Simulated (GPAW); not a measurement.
# TaSe2 (R3m) in GPAW: single point with PBE

Aim: the single point of TaSe2 with PBE.

Program: GPAW 26.7.0. These are calculated values, not measurements. Logs are shortened: lines on timing, memory, paths and dates and some standing lists are left out, and cuts for length are marked. The log counts tension as positive stress, the text compression.

## Step 1: The structure

It takes space group R3m (No. 160, trigonal). Conventional cell: a = 3.472 Å, b = 3.472 Å, c = 20.218 Å, α = 90.00°, β = 90.00°, γ = 120.00°. Ta (site symmetry 3m) is surrounded by 6 Se at 2.60 to 2.61 Å. Around Se (site symmetry 3m) lie 3 Ta at 2.61 Å. Se (site symmetry 3m) is surrounded by 3 Ta at 2.60 Å.

Measurements of this composition are mostly on another form, of space group No. 194.

## Step 2: Single point, PBE

File run.py:

```python
from ase.dft.bandgap import bandgap
from ase.io import read, write
from ase.units import GPa
from gpaw import GPAW, PW

atoms = read('TaSe2.xyz')

calc = GPAW(mode=PW(600),
            xc='PBE',
            kpts={'size': (9, 9, 9), 'gamma': True},
            occupations={'name': 'methfessel-paxton', 'order': 0, 'width': 0.05},
            nbands=25,
            convergence={'density': 1e-05, 'energy': 1e-05},
            maxiter=150,
            txt='gpaw.txt')
atoms.calc = calc
energy = atoms.get_potential_energy()
forces = atoms.get_forces()
stress = atoms.get_stress()
calc.write('gs.gpw')
write('result.traj', atoms)
print(f'Energy: {energy:.6f} eV')
print('Forces (eV/A):')
print(forces.round(4))
print('Stress (GPa):', (stress / GPa).round(3))
print('Fermi level:', round(calc.get_fermi_level(), 4), 'eV')
print(f'Gap: {bandgap(calc)[0]:.4f} eV, direct: {bandgap(calc, direct=True)[0]:.4f} eV')
```

File TaSe2.xyz:

```xyz
3
Lattice="1.7359040624 1.0022246777 6.7392678700 -1.7359040624 1.0022246777 6.7392678700 0.0000000000 -2.0044493554 6.7392678700" Properties=species:S:1:pos:R:3 pbc="T T T"
Ta     0.0000000000      0.0000000000     20.2165486909
Se     0.0000000000      0.0000000000     11.8106557657
Se     0.0000000000      0.0000000000     15.1409313655
```

Potentials or basis: GPAW PAW data sets (gpaw-data 1.2.1), pw.

Started as:

```console
$ OMP_NUM_THREADS=1 python run.py
```

gpaw.txt:

```text
__  _  _
 | _ |_)|_||  |
 |__||  | ||/\| - 26.7.0

Input parameters:
  mode=PW(ecut=600.0),
  convergence={'density': 1e-05, 'energy': 1e-05},
  kpts=MonkhorstPack(size=(9, 9, 9), gamma=True),
  maxiter=150,
  nbands=25,
  occupations=Occupations(name='methfessel-paxton', order=0, width=0.05),
  xc=XC(name='PBE')

Diagonalizing LCAO Hamiltonian
Converting LCAO to pw mode

       Ta

       Se

       Se

Atoms  # Å, Bohr magnetons
|   | symbol |        x |        y |         z |    initial magnetic moments |
|---|--------|----------|----------|-----------|-----------------------------|
| 0 |     Ta | 0.000000 | 0.000000 | 20.216549 | ( 0.0000,  0.0000,  0.0000) |
| 1 |     Se | 0.000000 | 0.000000 | 11.810656 | ( 0.0000,  0.0000,  0.0000) |
| 2 |     Se | 0.000000 | 0.000000 | 15.140931 | ( 0.0000,  0.0000,  0.0000) |

Unit cell  # Å
| periodic |         x |         y |        z |  lengths |    angles |
|----------|-----------|-----------|----------|----------|-----------|
|      yes |  1.735904 |  1.002225 | 6.739268 | 7.031042 | 28.587280 |
|      yes | -1.735904 |  1.002225 | 6.739268 | 7.031042 | 28.587280 |
|      yes |  0.000000 | -2.004449 | 6.739268 | 7.031042 | 28.587280 |

Number of symmetries: 6
Symmetry operations  # r_c * U_cc + t_c -> r_c
|   | kind |            matrix            |
|---|------|------------------------------|
| 0 |  E   |  1, 0, 0,  0, 1, 0,  0, 0, 1 |
| 1 |  σ   |  1, 0, 0,  0, 0, 1,  0, 1, 0 |
| 2 |  σ   |  0, 1, 0,  1, 0, 0,  0, 0, 1 |
| 3 |  C3  |  0, 1, 0,  0, 0, 1,  1, 0, 0 |
| 4 |  C3  |  0, 0, 1,  1, 0, 0,  0, 1, 0 |
| 5 |  σ   |  0, 0, 1,  0, 1, 0,  1, 0, 0 |

BZ-sampling:
  Number of BZ points: 729
  Number of IBZ points: 85

  Monkhorst-Pack size: [9, 9, 9]
  Monkhorst-Pack shift: [0, 0, 0]

K-points  # in reciprocal-cell coordinates
|     |                                coordinates |     weight |
|-----|--------------------------------------------|------------|
|   0 | (  0.00000000,   0.00000000,   0.00000000) | 0.00137174 |
|   1 | (  0.11111111,   0.00000000,  -0.11111111) | 0.00823045 |
|   2 | (  0.11111111,   0.00000000,   0.00000000) | 0.00823045 |
|   3 | (  0.11111111,   0.11111111,  -0.11111111) | 0.00823045 |
|   4 | (  0.11111111,   0.11111111,   0.00000000) | 0.00823045 |
|   5 | (  0.11111111,   0.11111111,   0.11111111) | 0.00274348 |
|   6 | (  0.22222222,  -0.11111111,  -0.11111111) | 0.00823045 |
|   7 | (  0.22222222,   0.00000000,  -0.22222222) | 0.00823045 |
|   8 | (  0.22222222,   0.00000000,  -0.11111111) | 0.01646091 |
|   9 | (  0.22222222,   0.00000000,   0.00000000) | 0.00823045 |
| ... |                                            |            |
|  84 | (  0.44444444,   0.44444444,   0.44444444) | 0.00274348 |

Plane wave coefficients: 2364
Cutoff: 600.0 eV

Spin-components: 1 (collinear spins)
Bands:           25
Projectors:      16
Spin-degeneracy: 2
Datatype:        complex128

Parallelization:
  kpt:    1
  domain: 1
  band:   1

Density:
  Valence electrons: 25.0
  Components: 1
  Grid points: [40 40 40]
  Charge: 0.0  # |e|

Potential:
  Grid points: [40 40 40]

species:
  Ta:
    name:    Tantalum
    Z:       73.0
    valence: 13
    core:    60
    charge:  0.0  # [|e|]
    compensation charges:
      type: gauss
      rc: 0.42  # [Å]
      lmax: 2
    cutoffs:
      filter: 2.36  # [Å]
      core: 3.45  # [Å]
    projectors
    | kind |    occ | energy [eV] | rcut [Å] |
    |------|--------|-------------|----------|
    |   5s |  2.000 |     -72.790 |    1.365 |
    |   6s |  2.000 |      -5.429 |    1.365 |
    |   5p |  6.000 |     -39.427 |    1.349 |
    |   6p |  0.000 |      -1.396 |    1.349 |
    |   5d |  3.000 |      -3.603 |    1.307 |
    |    d |        |      23.609 |    1.307 |

    Using partial waves for Ta as LCAO basis

  Se:
    name:    Selenium
    Z:       34.0
    valence: 6
    core:    28
    charge:  0.0  # [|e|]
    compensation charges:
      type: gauss
      rc: 0.27  # [Å]
      lmax: 2
    cutoffs:
      filter: 1.77  # [Å]
      core: 2.67  # [Å]
    projectors
    | kind |    occ | energy [eV] | rcut [Å] |
    |------|--------|-------------|----------|
    |   4s |  2.000 |     -17.277 |    0.847 |
    |   4p |  4.000 |      -6.512 |    1.005 |
    |    s |        |       9.935 |    0.847 |
    |    p |        |      20.699 |    1.005 |
    |    d |        |       0.000 |    0.847 |

    Using partial waves for Se as LCAO basis

Reference energy: -556379.505662  # eV

eigensolver:
  PPCG
  Converge bands: occupied
  niter=2

density mixing:
  MSR1-Mixer
  Pratt-step length: 0.05
  Maximum mixing coefficient: 0.75
  Old densities: 10
  SVD Regularization: 0.005
  Good broyden scale: 1.0
  Trust region scale: 1.0
  Backstep threshold: 4.0
  History deletion threshold: 6.0
  Fourier metric: weight=20.0, sigma=0.015

occupation numbers:
  Methfessel-Paxton:
    width: 0.0500  # eV
    order: 0

poisson solver:
  ecut: 4800.0  # eV

xc functional:
  name: PBE with 2 nearest neighbor stencil

convergence criteria:
[... 6 lines left out ...]
|iter     | |      energy | eigst |  dens |
|---------|-|-------------|-------|-------|
|iter:   1| |  -19.608618 | -0.11 |       |
|iter:   2| |  -19.540035 | -2.34 | -1.18 |
|iter:   3| |  -19.339500 | -1.93 | -1.22 |
|iter:   4| |  -19.319845 | -2.66 | -1.61 |
|iter:   5| |  -19.310710 | -3.63 | -1.90 |
|iter:   6| |  -19.310910 | -4.11 | -2.30 |
|iter:   7| |  -19.310932c| -5.51 | -3.20 |
|iter:   8| |  -19.310922c| -6.46 | -3.61 |
|iter:   9| |  -19.310922c| -7.41c| -4.04 |
|iter:  10| |  -19.310922c| -7.57c| -4.62 |
|iter:  11| |  -19.310922c| -8.28c| -5.50c|

Converged in 11 steps
Energy contributions relative to reference atoms: (reference = -556379.505662)

Energy contributions:
  Kinetic:          21.915592
  Coulomb:         -23.189377
  Zero:             -0.262108
  External:          0.000000
  Xc:              -17.773375
  Entropy:          -0.003307
  Spinorbit:         0.000000
  ----------------------------
  Free energy:     -19.312576
  Extrapolated:    -19.310922

dipole moment: (-0.000000, -0.000000, 91.492088)  # |e|*Ang

Fermi level: 6.472
Eigenvalues  # (at kpt = [0.000, 0.000, 0.000])
| band index |      eig [eV] | occ [0-2] |
|------------|---------------|-----------|
|          0 |       -61.504 |     2.000 |
|        ... |               |           |
|          4 |        -7.600 |     2.000 |
|          5 |        -6.208 |     2.000 |
|          6 |         0.683 |     2.000 |
|          7 |         4.509 |     2.000 |
|          8 |         4.509 |     2.000 |
|          9 |         5.542 |     2.000 |
[... 8 lines left out ...]
|         18 |        13.894 |     0.000 |
|         19 |        14.698 |     0.000 |
|        ... |               |           |
|         24 |        18.969 |     0.000 |

No gap
No difference between direct/indirect transitions

Forces  # eV/Ang
|       x |        y |        z |
|---------|----------|----------|
| 0.00000 | -0.00000 | -0.01115 |  # Ta   0
| 0.00000 |  0.00000 | -0.13481 |  # Se   1
| 0.00000 |  0.00000 |  0.14599 |  # Se   2

Stress tensor  # eV/Ang^3
|         x |         y |         z |
|-----------|-----------|-----------|
| -0.003431 |  0.000000 | -0.000000 |
|  0.000000 | -0.003431 |  0.000000 |
| -0.000000 |  0.000000 | -0.009851 |

# Writing to gs.gpw (mode='')
```

stdout:

```text
<dir> UserWarning: The angles between your unit-cell vectors are 28.6, 28.6 and 28.6 degrees.  Results may be wrong!  Please Niggli-reduce your unit-cell so that the angles are closer to 90 degrees:

  from ase.build import niggli_reduce
  niggli_reduce(atoms)

  warnings.warn(
Energy: -19.310922 eV
Forces (eV/A):
[[ 0.     -0.     -0.0111]
 [ 0.      0.     -0.1348]
 [ 0.      0.      0.146 ]]
Stress (GPa): [-0.55  -0.55  -1.578  0.    -0.     0.   ]
Fermi level: 6.4716 eV
Gap: 0.0000 eV, direct: 0.0000 eV
```

Wall time 4.5 min (1 thread of Arm Neoverse V1, shared host); peak memory 0.33 GiB.

Results:

```
Free energy            : -19.3126 eV
Pressure               : 0.9 GPa
Largest force          : 0.146 eV/Å
Band gap on the k mesh : none (metal or under the smearing width)
```

Forces in eV/Å, atoms in the order of the input:
```
Ta   0.000  0.000 -0.011
Se   0.000  0.000 -0.135
Se   0.000  0.000  0.146
```

Levels at points of the mesh, in eV from the Fermi level:
| k point | band 10 | band 11 | band 12 | band 13 | band 14 | band 15 |
| --- | --- | --- | --- | --- | --- | --- |
| (0.00, 0.00, 0.00) | -0.93 | -0.93 | -0.48 | 0.43 | 3.13 | 3.13 |

Caveat: the program warned that so skewed a cell can give wrong results. Spin-orbit coupling is left out, which matters for the levels of Ta.
